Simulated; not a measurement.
The system is CuPd (Skaergaardite).

```
CELL_PARAMETERS angstrom
2.98800 0.00000 0.00000
0.00000 2.98800 0.00000
0.00000 0.00000 2.98800
ATOMIC_POSITIONS crystal
Pd 0.50000 0.50000 0.50000
Cu 0.00000 0.00000 0.00000
```

* Program: an electronic-structure code
* Task: relaxation of cell and atoms
* Functional: PBEsol
* Potentials or basis: all-electron LAPW, scalar-relativistic
* Basis error allowed: 0.001 eV/atom
* k mesh: 9 × 9 × 9
* Occupations: fermi-dirac, width 0.05 eV
* Spin: no spin polarisation

At the start: volume 13.34 Å³/atom.

Q: Where does the relaxation end?

A: Over 4 steps the energy falls by 5.1 meV/atom and the volume is 12.99 Å³/atom (-2.6 %); space group Pm-3m (No. 221, to 0.05 Å).

The path:
| step | energy change (eV) | largest force (eV/Å) | volume (Å³) |
| --- | --- | --- | --- |
| 1 | 0.0000 | 0.0000 | 26.68 |
| 2 | -0.0102 | 0.0000 | 25.97 |
| 3 | -0.0102 | 0.0000 | 25.98 |
| 4 | -0.0102 | 0.0000 | 25.98 |

Final structure:
```cif
data_structure
_symmetry_space_group_name_H-M 'P 1'
_symmetry_Int_Tables_number 1
_cell_length_a 2.9618
_cell_length_b 2.9618
_cell_length_c 2.9618
_cell_angle_alpha 90.000
_cell_angle_beta 90.000
_cell_angle_gamma 90.000
_cell_volume 25.98
loop_
_atom_site_label
_atom_site_type_symbol
_atom_site_fract_x
_atom_site_fract_y
_atom_site_fract_z
_atom_site_occupancy
Pd1 Pd 0.50000 0.50000 0.50000 1
Cu1 Cu 0.00000 0.00000 0.00000 1
```

Time and hardware: the PBEsol cell relaxation behind this (2 atoms in its input) took 25 s of wall time on one thread of Arm Neoverse V2, with a peak memory of 0.34 GiB. Command: `dft run input.yaml --threads 1 --pin off --max-ram 3072MiB --backend cpu --events-out ev --progress --plain --runs-dir out`. The host was shared, and the program was a development build.
